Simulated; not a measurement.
Runs of the program on TiAs. The structure is hexagonal, space group P6_3/mmc (No. 194). Conventional cell: a = 3.650 Å, b = 3.650 Å, c = 12.300 Å, α = 90.00°, β = 90.00°, γ = 120.00°. Around As (site symmetry -6m2) lie 6 Ti at 2.61 Å. As (site symmetry -3m) has 6 Ti at 2.61 Å as nearest neighbours. Ti (site symmetry 3m) is surrounded by 6 As at 2.61 Å.

```tsv
level	gap on the mesh (eV)	pressure (GPa)	relaxed volume (Å³/atom)
PBEsol	none	0.0	16.77
PBEsol+D4	none	0.0	(a)
PBEsol+D3(BJ)	none	0.0	16.10
PBEsol+D3(BJ)-ATM	none	0.0	16.22
```

Alike in all rows: task relaxation of cell and atoms; potentials or basis built-in PAW; no spin polarisation; cell relaxed; k mesh 8 × 8 × 3; cutoff (eV) 420; smearing fermi-dirac 0.05 eV.

Problem. Fill in the values left out.

Solution. (a) 16.52.

Caveats: the plane-wave basis is chosen anew once the cell has moved, so the energies of steps on either side of that aren't comparable; the PAW data sets come from PBE, with cores solved anew for the run's functional, which leaves a small shift of forces and pressure; pairwise dispersion overbinds metals, which lowers pressure and volume (some runs).

A k mesh can miss the band edges, and the runs leave out spin-orbit coupling on As.

A gap of «none» marks a metal or a gap under the smearing width.

Run times: 4 timed runs behind this (inputs of 8 atoms) took 16 to 18 s of wall time each, on 4 threads of Arm Neoverse V2. Among them: PBEsol+D3(BJ) cell relaxation, 18 s; PBEsol+D4 cell relaxation, 18 s; PBEsol cell relaxation, 18 s. Each time covers all that its run computed. The hosts were shared, so the times are rough. The program was a development build.
